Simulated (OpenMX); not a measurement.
**CrTe2 under changes of volume**

One of the cells (27.244 Å³/atom); the others are scaled copies at fixed shape and fractional positions:

```
CELL_PARAMETERS angstrom
3.88884 0.00000 0.00000
-1.94442 3.36784 0.00000
0.00000 0.00000 6.24061
ATOMIC_POSITIONS crystal
Te 0.66667 0.33333 0.74788
Te 0.33333 0.66667 0.25212
Cr 0.00000 0.00000 0.50000
```

The cell is a database's computed one.

- Program: OpenMX 3.8.5
- Functional: PBE
- Potentials or basis: OpenMX 2013 PBE set, Te7.0-s3p2d2f1, Cr6.0-s3p2d2, fixed grid of 45 × 45 × 84 points
- k mesh: 9 × 9 × 5
- Occupations: fermi-dirac, width 0.05 eV
- Spin: collinear spin, ferromagnetic start
- Starting moments: [0.0, 0.0, 3.0] μB

```csv
volume (Å³/atom),energy over the lowest point (meV/atom),moment (μB per cell),largest force (eV/Å)
25.108,28.36,2.45,0.746
25.642,13.84,2.46,0.537
26.176,?,?,?
27.244,0.00,2.47,0.073
27.779,3.58,2.47,0.144
28.313,10.45,2.48,0.287
```

Question: What does the run at 26.176 Å³/atom give?

Answer: Energy over the lowest point 4.70 meV/atom; moment 2.46 μB per cell; largest force 0.296 eV/Å.

Worked out: A Birch-Murnaghan fit of order 3 (a polynomial in V^(-2/3)) to the other rows has its minimum at 27.00 Å³/atom with B0 = V·E''(V) = 60 GPa and B' = 4.9 at fixed shape and positions, which overstates the stiffness. It gives 4.65 meV/atom at 26.176 Å³/atom, against the run's 4.70. A straight line through the other rows of the moment, of slope 0.00796 μB per Å³/atom, gives 2.46 μB, against the run's 2.46.

Energies are extrapolated to zero smearing.

Caveats: the basis has few d functions beyond the semicore shells, which can make volumes several per cent too large; this functional lacks dispersion, which binds the layers, so the pressure and a relaxed spacing across them are unreliable; the basis of atomic orbitals isn't converged, which shifts pressures, moduli and gaps; a cell with one magnetic atom can't hold antiferromagnetic order, which such compounds often take.

Time and hardware: 6 timed runs behind this (PBE single point; inputs of 3 atoms) took 5.2 to 6 min of wall time each (median 5.7 min), on one thread of Arm Neoverse V2. Launch command: `openmx CrTe2.dat -nt 1 > CrTe2.std`. The hosts were shared, so the times are rough.
